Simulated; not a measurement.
# Swapping elements in the structure of Rb

The calculation used an electronic-structure code, DFT PBEsol, scalar-relativistic, plane waves, PAW. Run with 420 eV cutoff, 10×10×6 k-mesh, Gaussian smearing of 0.10 eV, no spin polarisation.

Starting point, cell and atoms relaxed:

```
CELL_PARAMETERS angstrom
2.48234 -4.33651 0.00000
2.48234 4.33651 0.00000
0.00000 0.00000 8.04028
ATOMIC_POSITIONS crystal
Rb 0.83493 0.16507 0.75000
Rb 0.16507 0.83493 0.25000
```

Each substitution replaces an element on all its sites; cell and atoms are then relaxed within the symmetry of the start. The crystals needn't be the stable forms of their compositions. Mesh and smearing follow each crystal's size and gap, and all runs are without spin polarisation.

Energies of formation count from the elements' standard states in the same functional (gases as molecules, bromine and mercury as crystals, carbon as graphite, phosphorus as black phosphorus), at zero temperature and without zero-point motion.

Spin-orbit coupling is left out, which matters for the bands and energies of heavy elements.

Task: Rank these by volume per atom, smallest first.
A. K (Rb→K)
B. Cs (Rb→Cs)
C. Rb (the start)
D. Na (Rb→Na)
E. Li (Rb→Li)
F. Sr (Rb→Sr)

Result: E (20.23 Å³), D (36.49 Å³), F (52.34 Å³), A (72.83 Å³), C (86.55 Å³), B (108.31 Å³).

Task: Rank them by formation energy in this structure, most negative first. Some lie within 10 meV/atom of each other, which is a tie at this accuracy.
A. Rb (the start)
B. Li (Rb→Li)
C. Sr (Rb→Sr)
D. Na (Rb→Na)
E. K (Rb→K)
F. Cs (Rb→Cs)

Result: B (-0.002 eV/atom), A (-0.001 eV/atom), D (-0.001 eV/atom), E (-0.001 eV/atom), F (0.000 eV/atom), C (0.005 eV/atom).

Time and hardware: 12 of the runs behind this needed 1.3 to 47 s of wall time each (median 9.1 s), on 1 to 4 threads (processor not recorded). The program was a development build.
